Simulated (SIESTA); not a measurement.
The system is MoN2.

```
Mo N
1.0
     5.36471   -1.86900    0.00000
     5.36471    1.86900    0.00000
    -1.58576    0.00000    3.87321
Mo N
2 4
Direct
  0.61685 0.61685 0.30784
  0.38315 0.38315 0.69216
  0.58500 0.58500 0.84491
  0.41501 0.41501 0.15509
  0.83340 0.83340 0.55653
  0.16659 0.16659 0.44347
```

The cell comes from a database or a generator and needn't be the stable form of this composition.

Base run:

```yaml
Program: SIESTA 5.4.2
Functional: PBEsol
Potentials_or_basis: PseudoDojo 0.4 standard (PBEsol files)
Basis: TZDP (energy shift 0.003 Ry; two zetas on semicore shells)
Grid_cutoff: 800 Ry
Energy_shift: 0.003 Ry
k_mesh: 8 × 8 × 7
Occupations: fermi-dirac, width 0.05 eV
Spin: no spin polarisation
```

Its results: band gap on the k mesh none (metal or under the smearing width); pressure -4.0 GPa; largest force 0.374 eV/Å.

After a change of settings the same cell gave: band gap on the k mesh none (metal or under the smearing width); pressure -2.6 GPa; largest force 0.254 eV/Å. Which change was it?
A. basis from TZDP (energy shift 0.003 Ry; two zetas on semicore shells) to DZ (energy shift 0.003 Ry; two zetas on semicore shells)
B. basis from TZDP (energy shift 0.003 Ry; two zetas on semicore shells) to TZP (energy shift 0.003 Ry; two zetas on semicore shells)
C. basis from TZDP (energy shift 0.003 Ry; two zetas on semicore shells) to SZP (energy shift 0.003 Ry)
D. basis from TZDP (energy shift 0.003 Ry; two zetas on semicore shells) to DZP (energy shift 0.003 Ry; two zetas on semicore shells)

D.

Caveats: the basis of atomic orbitals isn't converged, which shifts pressures, moduli and gaps.

Time and hardware: 6 timed runs behind this (PBEsol band structure; inputs of 6 atoms) took 54 s to 7.3 min of wall time each (median 2.9 min), on one thread of Arm Neoverse V2. Launch command of the longest: `siesta MoN2.fdf > MoN2.out 2>&1`. The hosts were shared with other jobs, which can slow a run.
